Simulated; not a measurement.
Crystal: MgS.

```xyz
4
Lattice="4.0346 0.0000 0.0000 -2.0173 3.4941 0.0000 0.0000 0.0000 6.4323" Properties=species:S:1:pos:R:3 pbc="T T T"
S     2.0173    1.1647    5.6556
S     0.0000    2.3294    2.4394
Mg    0.0000    2.3294    6.4050
Mg    2.0173    1.1647    3.1888
```

The cell comes from a database or a generator and needn't be the stable form of this composition.

Base run:

```yaml
Program: an electronic-structure code
Functional: r2SCAN
Potentials_or_basis: all-electron LAPW, scalar-relativistic
Cutoff: 191 eV
Density_cutoff: 766 eV
Basis_error_allowed: 0.002 eV/atom
k_mesh: 8 × 8 × 4
Occupations: fermi-dirac, width 0.05 eV
Spin: no spin polarisation
```

Its results: band gap on the k mesh 4.12 eV, direct; pressure 0.0 GPa; largest force 0.055 eV/Å.

**Question.** The run is repeated on the same cell with these changes: functional from r2SCAN to LDA. What comes out?

**Answer.** Band gap on the k mesh 3.15 eV, direct; pressure -2.1 GPa; largest force 0.052 eV/Å.

r2SCAN gives the wider gap, since meta-GGAs in the generalised Kohn-Sham scheme recover part of the derivative discontinuity.

Not every run made on this cell is shown here.

Wall times with 4 atoms in the input: LDA band structure, 13 s; r2SCAN band structure, 16 s. They ran on 2 threads of Arm Neoverse V1. Each time covers all that its run computed. The hosts were shared with other jobs. The program was a development build.
